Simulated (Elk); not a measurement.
Nb: equation of state with PBEsol

**Measured values to compare with.**

From “Pressure effects on the electronic structure and superconductivity of (TaNb)0.67(HfZrTi)0.33 high entropy alloy”, 2019, arxiv:1910.08312, for a bulk crystal of Nb: bulk modulus 169 GPa.

The system is Nb.

```xyz
1
Lattice="-1.6640 1.6640 1.6640 1.6640 -1.6640 1.6640 1.6640 1.6640 -1.6640" Properties=species:S:1:pos:R:3 pbc="T T T"
Nb    0.0000    0.0000    0.0000
```

```json
{
 "Program": "Elk 11.2.3 (patched build)",
 "Task": "equation of state",
 "Functional": "PBEsol",
 "Potentials or basis": "APW+lo converged",
 "rgkmax": "10",
 "k mesh": "11 × 11 × 11",
 "Occupations": "fermi-dirac, width 0.05 eV",
 "Spin": "no spin polarisation"
}
```

| Item | Value |
| --- | --- |
| Equilibrium volume | 17.59 Å³/atom |
| Bulk modulus | 181 GPa |
| Pressure derivative of the bulk modulus | 3.3 |

Energy against volume, from the lowest point:
| volume (Å³/atom) | energy (meV/atom) |
| --- | --- |
| 17.322 | 2.10 |
| 17.691 | 0.00 |
| 18.060 | 6.39 |
| 18.428 | 20.60 |
| 18.797 | 41.95 |
| 19.165 | 69.84 |
| 19.534 | 103.62 |

All runs of the series together: 100 s on 2 threads of Arm Neoverse V1 (shared host).

Measured bulk modulus of Nb: 169 GPa (quoted in “Pressure effects on the electronic structure and superconductivity of (TaNb)0.67(HfZrTi)0.33 high entropy alloy”, 2019, arxiv:1910.08312). This calculation gives 181 GPa (+7.3 %). The fit is for a static lattice scaled at fixed shape and fixed fractional positions.
